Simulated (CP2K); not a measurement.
Crystal: TiAs.

```
As Ti
1.0
     3.68019    0.00000    0.00000
    -1.84009    3.18714    0.00000
     0.00000    0.00000    6.02367
As Ti
2 2
Direct
  0.33333 0.66667 0.25000
  0.66667 0.33333 0.75000
  0.00000 0.00000 0.00000
  0.00000 0.00000 0.50000
```

The cell is a database's computed one.

| Quantity | Value |
| --- | --- |
| Program | CP2K 2026.2 |
| Task | single point |
| Functional | PBE |
| Potentials or basis | POTENTIAL_UZH As GTH-PBE-q5, Ti GTH-PBE-q12; TZVP-MOLOPT-PBE-GTH basis |
| Density cutoff | 6123 eV |
| k mesh | 8 × 8 × 5 |
| Occupations | fermi-dirac, width 0.05 eV |
| Spin | no spin polarisation |

On this cell: pressure 1.9 GPa; largest force under 0.003 eV/Å; band gap on the k mesh none (metal or under the smearing width).

The same run follows on a disturbed copy (atoms moved at random, drawn with an rms of 0.05 Å):

```
As Ti
1.0
     3.68019    0.00000    0.00000
    -1.84009    3.18714    0.00000
     0.00000    0.00000    6.02367
As Ti
2 2
Direct
  0.34565 0.66954 0.24646
  0.68048 0.34792 0.75320
  0.99126 0.99308 0.99752
  0.00378 0.00674 0.48263
```

**Question.** What changes?

**Answer.** The energy (extrapolated to zero smearing) moves by +21.1 meV/atom; pressure 2.5 GPa; largest force 1.021 eV/Å; band gap on the k mesh none (metal or under the smearing width).

Forces on the atoms (eV/Å):
```
As  -0.450 -0.053 -0.183
As  -0.197 -0.413 -0.664
Ti   0.422  0.479 -0.120
Ti   0.221 -0.009  0.997
```

Stress tensor (GPa, compression positive):
```
1.38 0.50 0.06
0.50 2.55 0.16
0.06 0.16 3.53
```

Caveats: the basis of atomic orbitals isn't converged, which shifts pressures, moduli and gaps.

Time and hardware: of two timed runs behind this (PBE single point; inputs of 4 atoms), the shorter took 2.5 min of wall time and the longer 4.7 min, on one thread of Intel Xeon Platinum 8488C (Sapphire Rapids). Launch command: `OMP_NUM_THREADS=1 cp2k.psmp -i tias_scf.inp -o tias_scf.out`. The hosts were shared, so the times are rough.
